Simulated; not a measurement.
Method: DFT PBE, scalar-relativistic, plane waves, PAW. All cells share a 420 eV cutoff and Γ-centred k meshes spaced at most about 0.3 Å⁻¹ (about 0.25 or finer for metals, 2π included). No spin polarisation.

These are static total energies at zero pressure.

Compare these two cells of Al₄W, each relaxed at this level.

A. Space group F-43m (No. 216), cubic, a = 7.189 Å. Al is surrounded by 6 Al at 2.54 Å and 3 W at 2.98 Å; W is surrounded by 12 Al at 2.98 Å.

B. Space group I4/mmm (No. 139), tetragonal, a = 4.875 Å, c = 8.480 Å. Al on a site of symmetry 4mm is surrounded by 1 W at 2.57 Å; Al on a site of symmetry mmm has 2 W at 2.44 Å; W has 6 Al at 2.44–2.57 Å.

Question: Which is lower in energy, and by how much?

Answer: A is lower, by 159 meV/atom. A has space group F-43m (No. 216), 18.6 Å³/atom and no gap on its mesh; B has space group I4/mmm (No. 139), 20.2 Å³/atom and no gap. Counting all near atoms (those within 1.25 times the shortest distance at each site; a plus sign parts nearer from farther groups; a slash parts the counts of unlike sites), A has Al 6+3, W 12 and B has Al 1+4/2+4, W 6. The denser one is the lower, and pressure would at first widen the difference. Even the lower one lies +0.50 eV/atom against the reference forms of the elements (uncorrected), so neither is stable at this level. Both come from invented guesses. The lowest form computed isn't among them: it has space group Cm (No. 8), 16.2 Å³/atom, is reached from a Materials Project cell and lies 0.65 eV/atom below the best shown.

Spin–orbit coupling, which can matter for W, is left out. Cells relaxed within their symmetry can be saddle points. Some candidate types were left out of the draw beforehand, so a known form may be missing.
